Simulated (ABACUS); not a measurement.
Crystal: Li3BrO.

```
CELL_PARAMETERS angstrom
4.05600 0.00000 0.00000
0.00000 4.05600 0.00000
0.00000 0.00000 4.05600
ATOMIC_POSITIONS crystal
Br 0.50000 0.50000 0.50000
O 0.00000 0.00000 0.00000
Li 0.00000 0.00000 0.50000
Li 0.00000 0.50000 0.00000
Li 0.50000 0.00000 0.00000
```

* Program: ABACUS 3.10.1
* Task: single point
* Functional: PBE
* Potentials or basis: PseudoDojo NC SR 0.4.1 PBE standard
* Cutoff: 1143 eV
* Density cutoff: 4572 eV
* Basis: plane waves
* k mesh: 7 × 7 × 7
* Occupations: fermi-dirac, width 0.05 eV
* Spin: no spin polarisation

On this cell: pressure -2.3 GPa; largest force zero by symmetry; band gap on the k mesh 4.11 eV, indirect (least direct gap 4.47 eV).

The same run follows on a disturbed copy (atoms moved at random, drawn with an rms of 0.05 Å):

```
Br O Li
1.0
     4.05600    0.00000    0.00000
     0.00000    4.05600    0.00000
     0.00000    0.00000    4.05600
Br O Li
1 1 3
Direct
  0.50730 0.49985 0.49202
  0.00488 0.98785 0.98811
  0.98707 0.00549 0.50439
  0.00367 0.49454 0.99794
  0.50519 0.99767 0.99941
```

**Question.** What does the disturbed cell give?

**Answer.** The energy moves by +3.4 meV/atom; pressure -2.3 GPa; largest force 0.309 eV/Å; band gap on the k mesh 4.10 eV, indirect (least direct gap 4.46 eV).

Forces on the atoms (eV/Å):
```
Br  -0.021 -0.093 -0.022
O   -0.060  0.234  0.193
Li   0.124 -0.105 -0.124
Li   0.024  0.022 -0.019
Li  -0.068 -0.058 -0.028
```

Stress tensor (GPa, compression positive):
```
-2.33  0.03  0.00
 0.03 -2.33 -0.01
 0.00 -0.01 -2.12
```

Caveats: an odd mesh through Γ misses points on the zone boundary, where band edges often lie.

Of two timed runs behind this (PBE single point; inputs of 5 atoms), the shorter needed 5 s of wall time and the longer 34 s, on 4 MPI ranks of AMD EPYC 9R14 (Zen 4). Launch command: `OMP_NUM_THREADS=1 mpirun -np 4 abacus > log`. The hosts were shared with other jobs, which can slow a run.
